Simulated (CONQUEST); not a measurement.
# MgAu under changes of volume

One of the cells (17.307 Å³/atom); the others are scaled copies at fixed shape and fractional positions:

```
Au Mg
1.0
     3.25900    0.00000    0.00000
     0.00000    3.25900    0.00000
     0.00000    0.00000    3.25900
Au Mg
1 1
Direct
  0.00000 0.00000 0.00000
  0.50000 0.50000 0.50000
```

* Program: CONQUEST 1.3
* Functional: BP86
* Potentials or basis: PseudoDojo NC PBE, DZ, grid of 32 × 32 × 32 points
* k mesh: 7 × 7 × 7
* Occupations: fermi-dirac, width 0.027 eV
* Spin: no spin polarisation

```csv
volume (Å³/atom),energy over the lowest point (meV/atom),pressure (GPa)
16.269,?,?
16.615,47.43,10.1
16.961,28.11,7.7
17.307,14.80,4.6
17.653,6.61,2.8
17.999,1.78,1.6
18.345,0.00,0.1
```

Question: What does the run at 16.269 Å³/atom give?

Answer: Energy over the lowest point 71.87 meV/atom; pressure 12.6 GPa.

Worked out: A Birch-Murnaghan fit of order 3 (a polynomial in V^(-2/3)) to the other rows has its minimum at 18.49 Å³/atom, just outside them, with B0 = V·E''(V) = 42 GPa (rough, since the energies scatter). It gives 74.45 meV/atom at 16.269 Å³/atom, against the run's 71.87, and -dE/dV = 14.6 GPa, against 12.6.

Energies are extrapolated to zero smearing.

Caveats: the potentials were made for another functional, which shifts forces and pressure; the atomic basis is small; the basis of atomic orbitals isn't converged, which shifts pressures, moduli and gaps.

Cost: 7 timed runs behind this (BP86 equation of state) took 14 to 16 s of wall time each (median 14 s), on one thread of AMD EPYC 9R45 (Zen 5). Launch command: `Conquest`. The hosts were shared with other jobs, which can slow a run.
